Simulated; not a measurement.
Here is a calculation.

input.yaml

```yaml
crystal:
  lattice:
    - [5.0690738885, 0.0, 0.0]
    - [-2.5345369442, 4.3899467611, 0.0]
    - [0.0, 0.0, 8.55848854]
  atoms:
    - { symbol: Si, position: [0.3333333333, 0.6666666667, 0.4371258] }
    - { symbol: Si, position: [0.3333333333, 0.6666666667, 0.0628742] }
    - { symbol: Si, position: [0.6666666667, 0.3333333333, 0.5628742] }
    - { symbol: Si, position: [0.6666666667, 0.3333333333, 0.9371258] }
    - { symbol: O, position: [0.421258745, 0.0, 0.0] }
    - { symbol: O, position: [0.3333333333, 0.6666666667, 0.25] }
    - { symbol: O, position: [0.6666666667, 0.3333333333, 0.75] }
    - { symbol: O, position: [0.0, 0.578741255, 0.5] }
    - { symbol: O, position: [0.578741255, 0.578741255, 0.0] }
    - { symbol: O, position: [0.578741255, 0.0, 0.5] }
    - { symbol: O, position: [0.421258745, 0.421258745, 0.5] }
    - { symbol: O, position: [0.0, 0.421258745, 0.0] }
hamiltonian:
  xc: r2scan
  pseudopotentials: { kind: paw }
kpoints:
  mp_grid: { grid: [6, 6, 3] }
scf:
  occupations: { method: fermi_dirac, width: 0.05 }
  n_extra_bands: 30
output:
  forces: true
  stress: true
  eigenvalues: true
  dos: { projected: true, de: 0.05, nscf_kmesh: { grid: [9, 9, 5] } }
```

Potentials or basis: built-in PAW.

Command:

```sh
$ dft run input.yaml --threads 4 --pin off --max-ram 11264MiB --backend cpu --events-out ev --progress --plain --runs-dir out
```

(1) What does it give for the band gap on the k mesh?

(2) Estimate the pressure.

(3) Predict the largest force.

Answers

(1) 6.20 eV, indirect (least direct gap 6.22 eV).

(2) 0.1 GPa.

(3) 0.031 eV/Å.

Caveat: odd divisions of the mesh miss points on the zone boundary, where band edges often lie, so the gap on the mesh can be too wide; the PAW data sets come from PBE, with cores solved anew for the run's functional, which leaves a small shift of forces and pressure; the density of states is complete only up to the lowest level of the last band computed.

The run behind this (12 atoms in its input) needed 34 s (wall time) on 4 threads of Arm Neoverse V1, with a peak memory of 1.1 GiB. The host was shared, and the program was a development build.
